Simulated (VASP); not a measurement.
# TiNi (Pm-3m) in VASP: settings compared, part 2 of 2

VASP 6.6.1. The steps go on from the part before.

## 4. Equation of state, PBEsol, collinear spin, ferromagnetic start, 12.85 Å³/atom (a relaxed cell with its volume scaled by 0.98)

INCAR

```
SYSTEM = TiNi
ALGO     = Normal         ! electronic algorithm
EDIFF    = 1E-6           ! SCF threshold, eV
ENCUT    = 520            ! plane-wave cutoff, eV
GGA      = PS             ! functional
ISIF     = 2              ! what is computed and relaxed
ISMEAR   = -1             ! smearing method
ISPIN    = 2              ! spin polarisation
LASPH    = .TRUE.         ! aspherical terms in the spheres
LCHARG   = .FALSE.        ! write CHGCAR
LMAXMIX  = 4              ! l up to which the mixer works
LORBIT   = 11             ! projections on sites
LREAL    = .FALSE.        ! projectors in reciprocal space
LWAVE    = .FALSE.        ! write WAVECAR
MAGMOM   = 1 1            ! initial moments
NELM     = 150            ! most SCF steps
PREC     = Accurate       ! precision mode
SIGMA    = 0.05           ! smearing width, eV
```

KPOINTS

```
k-points
0
G
  8 8 8
  0 0 0
```

POSCAR

```
TiNi                                    
1.0
    2.9510836748     -0.0000000000     -0.0000000000
   -0.0000000000      2.9510836748     -0.0000000000
   -0.0000000000     -0.0000000000      2.9510836748
  Ni              Ti            
     1     1
Direct
     0.0000000000000000    0.0000000000000000    0.0000000000000000
     0.5000000000000000    0.5000000000000000    0.5000000000000000
```

Launch:

```console
$ cat potpaw_PBE.64/Ni/POTCAR potpaw_PBE.64/Ti_sv/POTCAR > POTCAR
$ mpirun -np 1 vasp_std > vasp.out
```

It took 20 s on 1 thread of Intel Xeon Platinum 8259CL at 2.50GHz (Skylake/Cascade Lake), shared host; peak memory 0.16 GiB.

The run converged. Its results:

```yaml
Free_energy: -15.2078 eV
Pressure: 3.2 GPa
Band_gap_on_the_k_mesh: none (metal or under the smearing width)
Net_moment: 0.00 μB per cell
Valence_electrons_inside_the_program's_atomic_spheres: Ni 9.45; Ti 10.31
```

Caveat: the PAW data sets were made with another functional, which shifts forces and pressure a little.

## 5. Equation of state, PBEsol, collinear spin, ferromagnetic start, 13.11 Å³/atom

INCAR is that of step 4.

KPOINTS is that of step 4.

POSCAR

```
TiNi                                    
1.0
    2.9710240342     -0.0000000000     -0.0000000000
   -0.0000000000      2.9710240342     -0.0000000000
   -0.0000000000     -0.0000000000      2.9710240342
  Ni              Ti            
     1     1
Direct
     0.0000000000000000    0.0000000000000000    0.0000000000000000
     0.5000000000000000    0.5000000000000000    0.5000000000000000
```

Launch:

```console
$ cat potpaw_PBE.64/Ni/POTCAR potpaw_PBE.64/Ti_sv/POTCAR > POTCAR
$ mpirun -np 1 vasp_std > vasp.out
```

Run time: 21 s. Hardware: 1 thread of Intel Xeon Platinum 8259CL at 2.50GHz (Skylake/Cascade Lake), shared host; peak memory 0.16 GiB.

Results (log left out):

```yaml
Free_energy: -15.2137 eV
Pressure: -0.5 GPa
Band_gap_on_the_k_mesh: none (metal or under the smearing width)
Net_moment: 0.00 μB per cell
Valence_electrons_inside_the_program's_atomic_spheres: Ni 9.41; Ti 10.29
```

Caveat: the PAW data sets were made with another functional, which shifts forces and pressure a little.

## 6. Equation of state, PBEsol, collinear spin, ferromagnetic start, 13.37 Å³/atom (a relaxed cell with its volume scaled by 1.02)

INCAR is that of step 5.

KPOINTS is that of step 5.

POSCAR

```
TiNi                                    
1.0
    2.9907002635     -0.0000000000     -0.0000000000
   -0.0000000000      2.9907002635     -0.0000000000
   -0.0000000000     -0.0000000000      2.9907002635
  Ni              Ti            
     1     1
Direct
     0.0000000000000000    0.0000000000000000    0.0000000000000000
     0.5000000000000000    0.5000000000000000    0.5000000000000000
```

Potentials or basis: VASP PAW PBE potentials, release 64 (Ni, Ti_sv).

Launch:

```console
$ cat potpaw_PBE.64/Ni/POTCAR potpaw_PBE.64/Ti_sv/POTCAR > POTCAR
$ mpirun -np 1 vasp_std > vasp.out
```

It took 21 s on 1 thread of Intel Xeon Platinum 8259CL at 2.50GHz (Skylake/Cascade Lake), shared host; peak memory 0.16 GiB.

It converged, with:

```yaml
Free_energy: -15.2083 eV
Pressure: -3.8 GPa
Band_gap_on_the_k_mesh: none (metal or under the smearing width)
Net_moment: 0.00 μB per cell
Valence_electrons_inside_the_program's_atomic_spheres: Ni 9.38; Ti 10.26
```

Caveat: the PAW data sets were made with another functional, which shifts forces and pressure a little.

## 7. Equation of state, PBEsol, collinear spin, ferromagnetic start, 13.64 Å³/atom (a relaxed cell with its volume scaled by 1.04)

INCAR is that of step 6.

KPOINTS is that of step 6.

POSCAR

```
TiNi                                    
1.0
    3.0101209392     -0.0000000000     -0.0000000000
   -0.0000000000      3.0101209392     -0.0000000000
   -0.0000000000     -0.0000000000      3.0101209392
  Ni              Ti            
     1     1
Direct
     0.0000000000000000    0.0000000000000000    0.0000000000000000
     0.5000000000000000    0.5000000000000000    0.5000000000000000
```

Launch:

```console
$ cat potpaw_PBE.64/Ni/POTCAR potpaw_PBE.64/Ti_sv/POTCAR > POTCAR
$ mpirun -np 1 vasp_std > vasp.out
```

Wall time 23 s (1 thread of Intel Xeon Platinum 8259CL at 2.50GHz (Skylake/Cascade Lake), shared host); peak memory 0.16 GiB.

The run converged. Its results:

```
Free energy                                           : -15.1925 eV
Pressure                                              : -6.3 GPa
Band gap on the k mesh                                : none (metal or under the smearing width)
Net moment                                            : 0.00 μB per cell
Valence electrons inside the program's atomic spheres : Ni 9.35; Ti 10.23
```

Caveat: the PAW data sets were made with another functional, which shifts forces and pressure a little.

## 8. Equation of state, PBEsol, collinear spin, ferromagnetic start

This run uses another cell than the first one, of 13.11 Å³/atom, 0.983 times its volume.

This step only gathers the single runs of the series.

Results:

```
Equilibrium volume                      : 13.11 Å³/atom
Bulk modulus                            : 174 GPa
Pressure derivative of the bulk modulus : 4.2 (rough: it moves with the points fitted)
```

Energy against volume, from the lowest point:
| volume (Å³/atom) | energy (meV/atom) |
| --- | --- |
| 12.588 | 12.28 |
| 12.850 | 2.98 |
| 13.113 | 0.00 |
| 13.375 | 2.74 |
| 13.637 | 10.62 |

Caveat: the PAW data sets were made with another functional, which shifts forces and pressure a little.
